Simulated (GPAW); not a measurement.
# AlGaN2 (P3m1) in GPAW: convergence with k mesh

Aim: find how far k mesh must go before the results for AlGaN2 settle, at PBEsol. This setting moves, with any that are tied to it; all else stays.

All numbers are computed with GPAW 26.7.0; they aren't measurements. Logs are shortened: lines on timing, memory, paths and dates and some standing lists are left out, and cuts for length are marked. The log counts tension as positive stress, the text compression.

## Step 1: The crystal as given

Symmetry: P3m1, No. 156, trigonal system. Conventional cell: a = 3.145 Å, b = 3.145 Å, c = 5.097 Å, α = 90.00°, β = 90.00°, γ = 120.00°. Ga (site symmetry 3m) has 4 N at 1.93 to 1.96 Å as nearest neighbours. Around Al (site symmetry 3m) lie 4 N at 1.89 to 1.90 Å. N (site symmetry 3m) has 1 Al at 1.89 Å and 3 Ga at 1.93 Å as nearest neighbours. N (site symmetry 3m) is surrounded by 3 Al at 1.90 Å and 1 Ga at 1.96 Å.

The cell comes from a database or a generator and needn't be the stable form of this composition.

## Step 2: With k mesh 2 × 2 × 1

Contents of run.py:

```python
from ase.dft.bandgap import bandgap
from ase.io import read, write
from ase.units import GPa
from gpaw import GPAW, PW, setup_paths

setup_paths.insert(0, '.')

atoms = read('POSCAR')

calc = GPAW(mode=PW(800),
            xc='PBEsol',
            kpts={'size': (2, 2, 1), 'gamma': True},
            occupations={'name': 'fermi-dirac', 'width': 0.05},
            nbands=18,
            convergence={'density': 1e-05, 'energy': 1e-05},
            maxiter=100,
            txt='gpaw.txt')
atoms.calc = calc
energy = atoms.get_potential_energy()
forces = atoms.get_forces()
stress = atoms.get_stress()
calc.write('gs.gpw')
write('result.traj', atoms)
print(f'Energy: {energy:.6f} eV')
print('Forces (eV/A):')
print(forces.round(4))
print('Stress (GPa):', (stress / GPa).round(3))
print('Fermi level:', round(calc.get_fermi_level(), 4), 'eV')
print(f'Gap: {bandgap(calc)[0]:.4f} eV, direct: {bandgap(calc, direct=True)[0]:.4f} eV')
```

Contents of POSCAR:

```
AlGaN2
1.0
    3.1452826441      0.0000000000      0.0000000000
   -1.5726413220      2.7238946718      0.0000000000
    0.0000000000      0.0000000000      5.0968937300
Ga Al N
1 1 2
Direct
    0.6666666667      0.3333333333      0.4971742100
    0.0000000000      0.0000000000      0.9992637700
    0.0000000000      0.0000000000      0.6281583900
    0.6666666667      0.3333333333      0.1118036400
```

Potentials or basis: PAW data sets generated in the run's folder for this functional, pw.

The run is started by

```console
gpaw-setup -f PBEsol Al Ga N
OMP_NUM_THREADS=1 python run.py
```

gpaw.txt:

```text
__  _  _
 | _ |_)|_||  |
 |__||  | ||/\| - 26.7.0

Input parameters:
  mode=PW(ecut=800.0),
  convergence={'density': 1e-05, 'energy': 1e-05},
  kpts=MonkhorstPack(size=(2, 2, 1), gamma=True),
  maxiter=100,
  nbands=18,
  occupations=Occupations(name='fermi-dirac', width=0.05),
  xc=XC(name='PBEsol')

Diagonalizing LCAO Hamiltonian
Converting LCAO to pw mode

       Al

       N
            Ga

            N

Atoms  # Å, Bohr magnetons
|   | symbol |        x |        y |        z |    initial magnetic moments |
|---|--------|----------|----------|----------|-----------------------------|
| 0 |     Ga | 1.572641 | 0.907965 | 2.534044 | ( 0.0000,  0.0000,  0.0000) |
| 1 |     Al | 0.000000 | 0.000000 | 5.093141 | ( 0.0000,  0.0000,  0.0000) |
| 2 |      N | 0.000000 | 0.000000 | 3.201657 | ( 0.0000,  0.0000,  0.0000) |
| 3 |      N | 1.572641 | 0.907965 | 0.569851 | ( 0.0000,  0.0000,  0.0000) |

Unit cell  # Å
| periodic |         x |        y |        z |  lengths |     angles |
|----------|-----------|----------|----------|----------|------------|
|      yes |  3.145283 | 0.000000 | 0.000000 | 3.145283 |  90.000000 |
|      yes | -1.572641 | 2.723895 | 0.000000 | 3.145283 |  90.000000 |
|      yes |  0.000000 | 0.000000 | 5.096894 | 5.096894 | 120.000000 |

Number of symmetries: 6
Symmetry operations  # r_c * U_cc + t_c -> r_c
|   | kind |            matrix            |
|---|------|------------------------------|
| 0 |  σ   |  1, 1, 0,  0,-1, 0,  0, 0, 1 |
| 1 |  E   |  1, 0, 0,  0, 1, 0,  0, 0, 1 |
| 2 |  C3  |  0, 1, 0, -1,-1, 0,  0, 0, 1 |
| 3 |  σ   |  0,-1, 0, -1, 0, 0,  0, 0, 1 |
| 4 |  σ   | -1, 0, 0,  1, 1, 0,  0, 0, 1 |
| 5 |  C3  | -1,-1, 0,  1, 0, 0,  0, 0, 1 |

BZ-sampling:
  Number of BZ points: 4
  Number of IBZ points: 2

  Monkhorst-Pack size: [2, 2, 1]
  Monkhorst-Pack shift: [0.25, 0.25, 0.0]

K-points  # in reciprocal-cell coordinates
|   |                                coordinates |     weight |
|---|--------------------------------------------|------------|
| 0 | (  0.00000000,   0.00000000,   0.00000000) | 0.25000000 |
| 1 | (  0.50000000,   0.50000000,   0.00000000) | 0.75000000 |

Plane wave coefficients: 2273
Cutoff: 800.0 eV

Spin-components: 1 (collinear spins)
Bands:           18
Projectors:      20
Spin-degeneracy: 2
Datatype:        complex128

Parallelization:
  kpt:    1
  domain: 1
  band:   1

Density:
  Valence electrons: 16.0
  Components: 1
  Grid points: [21 21 35]
  Charge: 0.0  # |e|

Potential:
  Grid points: [21 21 35]

species:
  Ga:
    name:    Gallium
    Z:       31.0
    valence: 3
    core:    28
    charge:  0.0  # [|e|]
    compensation charges:
      type: gauss
      rc: 0.37  # [Å]
      lmax: 2
    cutoffs:
      filter: 2.06  # [Å]
      core: 4.17  # [Å]
    projectors
    | kind |    occ | energy [eV] | rcut [Å] |
    |------|--------|-------------|----------|
    |   4s |  2.000 |      -8.959 |    1.164 |
    |   4p |  1.000 |      -2.572 |    1.164 |
    |    s |        |      18.252 |    1.164 |
    |    p |        |      24.640 |    1.164 |
    |    d |        |       0.000 |    1.164 |

    Using partial waves for Ga as LCAO basis

  Al:
    name:    Aluminium
    Z:       13.0
    valence: 3
    core:    10
    charge:  0.0  # [|e|]
    compensation charges:
      type: gauss
      rc: 0.34  # [Å]
      lmax: 2
    cutoffs:
      filter: 1.91  # [Å]
      core: 2.36  # [Å]
    projectors
    | kind |    occ | energy [eV] | rcut [Å] |
    |------|--------|-------------|----------|
    |   3s |  2.000 |      -7.715 |    1.085 |
    |   3p |  1.000 |      -2.689 |    1.085 |
    |    s |        |      19.497 |    1.085 |
    |    p |        |      24.522 |    1.085 |
    |    d |        |       0.000 |    1.085 |

    Using partial waves for Al as LCAO basis

  N:
    name:    Nitrogen
    Z:       7.0
    valence: 5
    core:    2
    charge:  0.0  # [|e|]
    compensation charges:
      type: gauss
      rc: 0.18  # [Å]
      lmax: 2
    cutoffs:
      filter: 1.11  # [Å]
      core: 0.96  # [Å]
    projectors
    | kind |    occ | energy [eV] | rcut [Å] |
    |------|--------|-------------|----------|
    |   2s |  2.000 |     -18.455 |    0.603 |
    |   2p |  3.000 |      -7.035 |    0.529 |
    |    s |        |       8.756 |    0.603 |
    |    p |        |      20.177 |    0.529 |
    |    d |        |       0.000 |    0.577 |

    Using partial waves for N as LCAO basis

Reference energy: -62386.503300  # eV

eigensolver:
  PPCG
  Converge bands: occupied
  niter=2

density mixing:
  MSR1-Mixer
  Pratt-step length: 0.05
  Maximum mixing coefficient: 0.75
  Old densities: 10
  SVD Regularization: 0.005
  Good broyden scale: 1.0
  Trust region scale: 1.0
  Backstep threshold: 4.0
  History deletion threshold: 6.0
  Fourier metric: weight=20.0, sigma=0.015

occupation numbers:
  Fermi-Dirac:
    width: 0.0500  # eV

poisson solver:
  ecut: 6400.0  # eV

xc functional:
  name: PBEsol with 2 nearest neighbor stencil

convergence criteria:
- Maximum integral of absolute [dens]ity change: 1e-05 electrons / valence electron
- Maximum [total energy] change in last 3 cyles: 1e-05 eV / valence electron
- Maximum integral of absolute [eigenst]ate change: 4e-08 eV^2 / valence electron
maximum number of iterations: 100

SCF iterations
|iter     | |      energy | eigst |  dens |
|---------|-|-------------|-------|-------|
|iter:   1| |  -31.785321 | -0.12 |       |
|iter:   2| |  -30.691789 | -1.75 | -0.55 |
|iter:   3| |  -27.532506 | -0.51 | -0.60 |
|iter:   4| |  -27.524988 | -2.74 | -1.23 |
|iter:   5| |  -27.527047 | -3.38 | -1.53 |
|iter:   6| |  -27.526863 | -4.34 | -2.44 |
|iter:   7| |  -27.526882 | -5.50 | -2.95 |
|iter:   8| |  -27.526884c| -6.12 | -3.24 |
|iter:   9| |  -27.526884c| -7.65c| -3.94 |
|iter:  10| |  -27.526884c| -7.79c| -4.57 |
|iter:  11| |  -27.526884c| -8.66c| -5.29c|

Converged in 11 steps
Energy contributions relative to reference atoms: (reference = -62386.503300)

Energy contributions:
  Kinetic:          51.372499
  Coulomb:         -43.516208
  Zero:              0.243713
  External:          0.000000
  Xc:              -35.626888
  Entropy:          -0.000000
  Spinorbit:         0.000000
  ----------------------------
  Free energy:     -27.526884
  Extrapolated:    -27.526884

dipole moment: (-4.622608, -12.499112, 6.640107)  # |e|*Ang

Fermi level: 7.787
Eigenvalues  # (at kpt = [0.000, 0.000, 0.000])
| band index |      eig [eV] | occ [0-2] |
|------------|---------------|-----------|
|          0 |        -9.223 |     2.000 |
|          1 |        -6.891 |     2.000 |
|          2 |        -0.313 |     2.000 |
|          3 |         5.299 |     2.000 |
|          4 |         5.299 |     2.000 |
|          5 |         6.304 |     2.000 |
[... 8 lines left out ...]
|         14 |        18.492 |     0.000 |
|         15 |        18.492 |     0.000 |
|        ... |               |           |
|         17 |        21.088 |     0.000 |

Gap: 2.775 eV
Transition (v -> c):
  (s=0, k=0, n=7, [0.00, 0.00, 0.00]) -> (s=0, k=0, n=8, [0.00, 0.00, 0.00])
No difference between direct/indirect transitions

Forces  # eV/Ang
|        x |        y |        z |
|----------|----------|----------|
| -0.00000 | -0.00000 |  0.28366 |  # Ga   0
|  0.00000 | -0.00000 |  0.02552 |  # Al   1
|  0.00000 | -0.00000 |  0.53973 |  # N    2
|  0.00000 | -0.00000 | -0.84831 |  # N    3

Stress tensor  # eV/Ang^3
|         x |         y |        z |
|-----------|-----------|----------|
| -0.064091 |  0.000000 | 0.000000 |
|  0.000000 | -0.064091 | 0.000000 |
|  0.000000 |  0.000000 | 0.046986 |

# Writing to gs.gpw (mode='')
```

stdout:

```text
Energy: -27.526884 eV
Forces (eV/A):
[[-0.     -0.      0.2837]
 [ 0.     -0.      0.0255]
 [ 0.     -0.      0.5397]
 [ 0.     -0.     -0.8483]]
Stress (GPa): [-10.268 -10.268   7.528   0.      0.      0.   ]
Fermi level: 7.7873 eV
Gap: 2.7750 eV, direct: 2.7750 eV
```

It took 3.1 s on 1 thread of AMD EPYC 9R45 (Zen 5), shared host; peak memory 0.15 GiB.

Results:

| Quantity | Value |
| --- | --- |
| Free energy | -27.5269 eV |
| Pressure | 4.3 GPa |
| Largest force | 0.848 eV/Å |
| Band gap on the k mesh | 2.78 eV, direct |

## Step 3: With k mesh 3 × 3 × 2

run.py: that of step 2 with these lines changed.

```diff
@@ -11,3 +11,3 @@
             xc='PBEsol',
-            kpts={'size': (2, 2, 1), 'gamma': True},
+            kpts={'size': (3, 3, 2), 'gamma': True},
             occupations={'name': 'fermi-dirac', 'width': 0.05},
```

POSCAR is that of step 2.

Potentials or basis: PAW data sets generated in the run's folder for this functional, pw.

The run is started by

```console
gpaw-setup -f PBEsol Al Ga N
OMP_NUM_THREADS=1 python run.py
```

It took 4.2 s on 1 thread of AMD EPYC 9R45 (Zen 5), shared host; peak memory 0.16 GiB.

Results:

```
Free energy            : -28.3550 eV
Pressure               : 5.1 GPa
Largest force          : 0.377 eV/Å
Band gap on the k mesh : 2.87 eV, direct
```

## Step 4: With k mesh 4 × 4 × 2

run.py: that of step 3 with these lines changed.

```diff
@@ -11,3 +11,3 @@
             xc='PBEsol',
-            kpts={'size': (3, 3, 2), 'gamma': True},
+            kpts={'size': (4, 4, 2), 'gamma': True},
             occupations={'name': 'fermi-dirac', 'width': 0.05},
```

POSCAR is that of step 3.

The run is started by

```console
gpaw-setup -f PBEsol Al Ga N
OMP_NUM_THREADS=1 python run.py
```

Run time: 4.8 s. Hardware: 1 thread of AMD EPYC 9R45 (Zen 5), shared host; peak memory 0.16 GiB.

Results:

| Property | Result |
| --- | --- |
| Free energy | -28.5574 eV |
| Pressure | 4.9 GPa |
| Largest force | 0.339 eV/Å |
| Band gap on the k mesh | 2.91 eV, direct |

## Step 5: With k mesh 5 × 5 × 3

run.py: that of step 4 with these lines changed.

```diff
@@ -11,3 +11,3 @@
             xc='PBEsol',
-            kpts={'size': (4, 4, 2), 'gamma': True},
+            kpts={'size': (5, 5, 3), 'gamma': True},
             occupations={'name': 'fermi-dirac', 'width': 0.05},
```

POSCAR is that of step 4.

The run is started by

```console
gpaw-setup -f PBEsol Al Ga N
OMP_NUM_THREADS=1 python run.py
```

It took 5.8 s on 1 thread of AMD EPYC 9R45 (Zen 5), shared host; peak memory 0.16 GiB.

It converged, with:

- Free energy: -28.5982 eV
- Pressure: 4.9 GPa
- Largest force: 0.337 eV/Å
- Band gap on the k mesh: 2.92 eV, direct

## Step 6: With k mesh 6 × 6 × 4

run.py: that of step 5 with these lines changed.

```diff
@@ -11,3 +11,3 @@
             xc='PBEsol',
-            kpts={'size': (5, 5, 3), 'gamma': True},
+            kpts={'size': (6, 6, 4), 'gamma': True},
             occupations={'name': 'fermi-dirac', 'width': 0.05},
```

POSCAR is that of step 5.

Potentials or basis: PAW data sets generated in the run's folder for this functional, pw.

The run is started by

```console
gpaw-setup -f PBEsol Al Ga N
OMP_NUM_THREADS=1 python run.py
```

Wall time 9.2 s (1 thread of AMD EPYC 9R45 (Zen 5), shared host); peak memory 0.18 GiB.

Results (log left out):

| Item | Value |
| --- | --- |
| Free energy | -28.6089 eV |
| Pressure | 4.9 GPa |
| Largest force | 0.334 eV/Å |
| Band gap on the k mesh | 2.92 eV, direct |

## Step 7: With k mesh 7 × 7 × 4

run.py: that of step 6 with these lines changed.

```diff
@@ -11,3 +11,3 @@
             xc='PBEsol',
-            kpts={'size': (6, 6, 4), 'gamma': True},
+            kpts={'size': (7, 7, 4), 'gamma': True},
             occupations={'name': 'fermi-dirac', 'width': 0.05},
```

POSCAR is that of step 6.

The run is started by

```console
gpaw-setup -f PBEsol Al Ga N
OMP_NUM_THREADS=1 python run.py
```

It took 10 s on 1 thread of AMD EPYC 9R45 (Zen 5), shared host; peak memory 0.18 GiB.

It converged, with:

```
Free energy            : -28.6111 eV
Pressure               : 4.9 GPa
Largest force          : 0.334 eV/Å
Band gap on the k mesh : 2.92 eV, direct
```

## Step 8: With k mesh 9 × 9 × 5

run.py: that of step 7 with these lines changed.

```diff
@@ -11,3 +11,3 @@
             xc='PBEsol',
-            kpts={'size': (7, 7, 4), 'gamma': True},
+            kpts={'size': (9, 9, 5), 'gamma': True},
             occupations={'name': 'fermi-dirac', 'width': 0.05},
```

POSCAR is that of step 7.

The run is started by

```console
gpaw-setup -f PBEsol Al Ga N
OMP_NUM_THREADS=1 python run.py
```

Wall time 16 s (1 thread of AMD EPYC 9R45 (Zen 5), shared host); peak memory 0.21 GiB.

The run converged. Its results:

| Property | Result |
| --- | --- |
| Free energy | -28.6119 eV |
| Pressure | 4.9 GPa |
| Largest force | 0.334 eV/Å |
| Band gap on the k mesh | 2.92 eV, direct |

## Step 9: With k mesh 11 × 11 × 6

run.py: that of step 8 with these lines changed.

```diff
@@ -11,3 +11,3 @@
             xc='PBEsol',
-            kpts={'size': (9, 9, 5), 'gamma': True},
+            kpts={'size': (11, 11, 6), 'gamma': True},
             occupations={'name': 'fermi-dirac', 'width': 0.05},
```

POSCAR is that of step 8.

Potentials or basis: PAW data sets generated in the run's folder for this functional, pw.

The run is started by

```console
gpaw-setup -f PBEsol Al Ga N
OMP_NUM_THREADS=1 python run.py
```

Run time: 25 s. Hardware: 1 thread of AMD EPYC 9R45 (Zen 5), shared host; peak memory 0.25 GiB.

Results (log left out):

| Item | Value |
| --- | --- |
| Free energy | -28.6120 eV |
| Pressure | 4.9 GPa |
| Largest force | 0.334 eV/Å |
| Band gap on the k mesh | 2.92 eV, direct |

## Step 10: With k mesh 13 × 13 × 7

run.py: that of step 9 with these lines changed.

```diff
@@ -11,3 +11,3 @@
             xc='PBEsol',
-            kpts={'size': (11, 11, 6), 'gamma': True},
+            kpts={'size': (13, 13, 7), 'gamma': True},
             occupations={'name': 'fermi-dirac', 'width': 0.05},
```

POSCAR is that of step 9.

The run is started by

```console
gpaw-setup -f PBEsol Al Ga N
OMP_NUM_THREADS=1 python run.py
```

It took 36 s on 1 thread of AMD EPYC 9R45 (Zen 5), shared host; peak memory 0.31 GiB.

Results (log left out):

* Free energy: -28.6120 eV
* Pressure: 4.9 GPa
* Largest force: 0.334 eV/Å
* Band gap on the k mesh: 2.92 eV, direct

## Step 11: Result

| k mesh | energy less the tightest run, at zero smearing (meV/atom) | pressure (GPa) | largest force (eV/Å) | gap on the mesh (eV) | SCF cycles | CPU time (s) | peak memory (GiB) |
| --- | --- | --- | --- | --- | --- | --- | --- |
| 2 × 2 × 1 | 271.28 | 4.34 | 0.848 | 2.775 | 11 | 3.1 | 0.15 |
| 3 × 3 × 2 | 64.25 | 5.12 | 0.377 | 2.875 | 11 | 4.2 | 0.16 |
| 4 × 4 × 2 | 13.65 | 4.91 | 0.339 | 2.907 | 11 | 4.8 | 0.16 |
| 5 × 5 × 3 | 3.44 | 4.91 | 0.337 | 2.915 | 11 | 5.8 | 0.16 |
| 6 × 6 × 4 | 0.78 | 4.92 | 0.334 | 2.919 | 11 | 9.1 | 0.18 |
| 7 × 7 × 4 | 0.22 | 4.92 | 0.334 | 2.919 | 11 | 10 | 0.18 |
| 9 × 9 × 5 | 0.03 | 4.93 | 0.334 | 2.920 | 11 | 16 | 0.21 |
| 11 × 11 × 6 | 0.00 | 4.93 | 0.334 | 2.920 | 11 | 25 | 0.25 |
| 13 × 13 × 7 | 0.00 | 4.93 | 0.334 | 2.920 | 11 | 36 | 0.31 |

Against the tightest run, the energy stays within 1 meV/atom from 6 × 6 × 4 on; the pressure stays within 0.1 GPa from 4 × 4 × 2 on; the largest force stays within 0.005 eV/Å from 5 × 5 × 3 on; the gap on the mesh stays within 0.01 eV from 5 × 5 × 3 on. Meshes of other sizes hit other points, so gaps and Fermi surfaces needn't settle smoothly. The tightest run that finished is the yardstick and may itself not be fully converged.

Caveats: an odd mesh through Γ misses points on the zone boundary, where band edges often lie.
